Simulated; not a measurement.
**TaCuN2: equation of state with PBEsol**

Crystal: TaCuN2.

```
Ta Cu N
1.0
     1.56800    0.90529    5.81267
    -1.56800    0.90529    5.81267
     0.00000   -1.81057    5.81267
Ta Cu N
1 1 2
Direct
  0.50000 0.50000 0.50000
  0.00000 0.00000 0.00000
  0.88100 0.88100 0.88100
  0.11900 0.11900 0.11900
```

```
Program             : unnamed code
Task                : equation of state
Functional          : PBEsol
Potentials or basis : all-electron LAPW, scalar-relativistic
Basis error allowed : 0.001 eV/atom
k mesh              : 10 × 10 × 10
Occupations         : fermi-dirac, width 0.05 eV
Spin                : no spin polarisation
```

The equilibrium volume is 13.32 Å³/atom (rough: see the caveat). The bulk modulus at fixed shape and positions is 202 GPa (rough).

Energy against volume, from the lowest point:
```tsv
volume (Å³/atom)	energy (meV/atom)
11.634	167.69
11.881	117.29
12.129	77.04
12.377	46.00
12.624	23.31
12.872	8.21
13.119	0.00
```

All runs of the series together: 7.6 min on 2 threads of Intel(R) Xeon(R) Platinum 8375C CPU @ 2.90GHz (Ice Lake), on a shared host.

Caveat: the minimum lies near or beyond the end of the volumes run; the cell was scaled at fixed shape and fractional positions, which overstates the stiffness of a crystal with free parameters, most of all of layers and chains; the run has no spin polarisation. Spin-orbit coupling is left out, which matters for the levels of Ta.
